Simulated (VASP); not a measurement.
DyS:

```
Dy S
1.0
     0.00000    2.78787    2.78787
     2.78787    0.00000    2.78787
     2.78787    2.78787    0.00000
Dy S
1 1
Direct
  0.00000 0.00000 0.00000
  0.50000 0.50000 0.50000
```

The cell comes from a database or a generator and needn't be the stable form of this composition.

The cell isn't the ideal one: volume scaled by 1.04.

```yaml
Program: VASP 6.6.1
Task: relaxation of cell and atoms
Functional: AM05
Potentials_or_basis: VASP PAW PBE potentials, release 64 (Dy_3, S), 4f in core
Cutoff: 600 eV
k_mesh: 6 × 6 × 6
Occupations: gaussian, width 0.1 eV
Spin: non-collinear spin, ferromagnetic start, spin-orbit coupling
Starting_moments: "[[5.0, 0.0, 0.0], [0.0, 0.0, 0.0]] μB"
```

At the start: pressure -6.5 GPa; volume 21.67 Å³/atom.

Question: Where does the relaxation end?

Answer: Over 3 steps the energy falls by 32.8 meV/atom and the volume is 20.18 Å³/atom (-6.9 %); space group Fm-3m (No. 225, to 0.05 Å); moment 0.00 μB per cell.

The path:
```
step  energy change (eV)  largest force (eV/Å)  pressure (GPa)  volume (Å³)
   1              0.0000                0.0000           -6.55        43.34
   2             -0.0163                0.0000            7.19        38.02
   3             -0.0655                0.0000           -0.07        40.35
```

Final structure:
```
CELL_PARAMETERS angstrom
0.00000 2.72240 2.72240
2.72240 0.00000 2.72240
2.72240 2.72240 0.00000
ATOMIC_POSITIONS crystal
Dy 0.00000 0.00000 0.00000
S 0.50000 0.50000 0.50000
```

Caveat: the magnetic or orbital state may not be the lowest; the PAW data sets were made with another functional, which shifts forces and pressure a little.

Timing: the AM05 cell relaxation with spin-orbit coupling behind this (2 atoms in its input) took 5.5 min on one MPI rank of AMD EPYC 7R13 (Zen 3). The host was shared with other jobs.
